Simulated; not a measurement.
# ZnS with Cd replacing Zn: a ladder of calculations

Cell of run 1: a supercell of ZnS (space group P6_3mc) built from a COD entry, with all atoms left at the host's positions.

Space group P31m (No. 157); a = 6.6211, c = 12.5200 Å, γ = 120.00°.

```csv
site,Wyckoff,site symmetry,x,y,z
Cd,1a,3.m,0.0000,0.0000,0.0000
Zn2,2b,3..,0.3333,0.6667,0.0000
Zn4,1a,3.m,0.0000,0.0000,0.5000
Zn5,2b,3..,0.3333,0.6667,0.5000
Zn7,3c,..m,0.3333,0.3333,0.2500
Zn10,3c,..m,0.3333,0.0000,0.7500
S13,1a,3.m,0.0000,0.0000,0.1875
S14,2b,3..,0.3333,0.6667,0.1875
S16,1a,3.m,0.0000,0.0000,0.6875
S17,2b,3..,0.3333,0.6667,0.6875
S19,3c,..m,0.3333,0.3333,0.4375
S22,3c,..m,0.3333,0.0000,0.9375
```

One atom of each set is listed.

Relaxed positions (PBE, cell held):

Cd (0.0000, 0.0000, 0.9995)
Zn2 (0.3333, 0.6667, 0.0013)
Zn4 (0.0000, 0.0000, 0.5009)
Zn5 (0.3333, 0.6667, 0.4995)
Zn7 (0.3368, 0.3368, 0.2528)
Zn10 (0.3364, 0.0000, 0.7469)
S13 (0.0000, 0.0000, 0.1991)
S14 (0.3333, 0.6667, 0.1879)
S16 (0.0000, 0.0000, 0.6883)
S17 (0.3333, 0.6667, 0.6848)
S19 (0.3338, 0.3338, 0.4392)
S22 (0.3546, 0.0000, 0.9327)

All runs are DFT with the program (plane waves and PAW, scalar-relativistic unless spin–orbit coupling is named, Γ-centred meshes, Fermi–Dirac smearing where given) in this cell.

Run 1: PBE, atoms at the host's positions; 420 eV, 3×3×2 k-points, smearing 0.01 eV.
Run 2: PBE, atoms relaxed; 420 eV, 3×3×2 k-points, smearing 0.01 eV.
Run 3: r2SCAN, at the relaxed atoms; 500 eV, 3×3×2 k-points, smearing 0.01 eV.

(1) What does each run give, and what moves the gradients most?

## Answers

(1) 

| run | Cd V_zz (η) | S19 V_zz (η) | S22 V_zz (η) |
| --- | --- | --- | --- |
| 1 | 0.47 (0.00) | 0.22 (0.05) | -1.24 (0.40) |
| 2 | 0.46 (0.00) | -0.56 (0.75) | 1.41 (0.30) |
| 3 | 0.48 (0.00) | -0.56 (0.77) | 1.43 (0.29) |

V_zz in 10²¹ V/m²; 3 of the 12 sets of like atoms are followed. Against run 1, the gradient tensors on these sites move by at most 0.87 in run 2 (S22), 0.88 in run 3 (S22). Taken one at a time, the positions of the atoms (as given or relaxed) move the tensors on these sites by up to 0.87 (largest principal value of the change, on S22), the functional (r2SCAN with its higher cutoff) by 0.03 (S22). On some sites the largest principal value moves to another axis from run to run, and the sign of V_zz can flip with it.

The defect repeats with the cell of 24 atoms, so it feels its images: sites between two images don't show the values beside a lone defect, and zeros or small values of η there can come from the images' arrangement. S carries a gradient in the pure host already, so the values there aren't the defect's effect alone. Without spin–orbit coupling (the program notes it for Cd) the gradients can shift by some per cent, and by up to a factor of two, as the program warns. The relaxation keeps the site symmetry 3m of the start, so the impurity can move only along its axis; a start off the site could end lower. In run 1 the atoms aren't at the calculated equilibrium (largest force 1.9 eV/Å).

Cost: 3 timed runs behind this (inputs of 24 atoms) needed 31 to 82 s of wall time each, on one thread of Intel Xeon 6975P-C (Granite Rapids). Launch command: `dft run input.yaml --threads 1 --pin off --max-ram 3072MiB --backend cpu --events-out ev --progress --plain --runs-dir out`. The machines were shared, so the times are rough. The program was a development build.
